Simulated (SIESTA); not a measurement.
K2Se:

```xyz
3
Lattice="0.0000 3.8380 3.8380 3.8380 0.0000 3.8380 3.8380 3.8380 0.0000" Properties=species:S:1:pos:R:3 pbc="T T T"
Se    0.0000    0.0000    0.0000
K     5.7570    5.7570    5.7570
K     1.9190    1.9190    1.9190
```

Base run:

* Program: SIESTA 5.4.2
* Functional: LDA
* Potentials or basis: PseudoDojo 0.4 standard (LDA files)
* Basis: DZP (energy shift 0.003 Ry; two zetas on semicore shells; d shell added on K)
* Grid cutoff: 800 Ry
* Energy shift: 0.003 Ry
* k mesh: 6 × 6 × 6
* Occupations: fermi-dirac, width 0.05 eV
* Spin: no spin polarisation

Its results: band gap on the k mesh 1.96 eV, indirect (least direct gap 2.10 eV); pressure -1.5 GPa.

Task: The run is repeated on the same cell with these changes: functional from LDA to PBEsol; potentials or basis from PseudoDojo 0.4 standard (LDA files) to PseudoDojo 0.4 standard (PBEsol files). What comes out?

Result: Band gap on the k mesh 2.12 eV, indirect (least direct gap 2.26 eV); pressure -0.4 GPa.

Caveats: the basis of atomic orbitals isn't converged, which shifts pressures, moduli and gaps.

Wall-clock times with 3 atoms in the input: LDA band structure, 55 s; PBEsol band structure, 62 s. They ran on one thread of Arm Neoverse V1. Launch command: `siesta K2Se.fdf > K2Se.out 2>&1`. This isn't a like-for-like benchmark. The hosts were shared, so the times are rough.
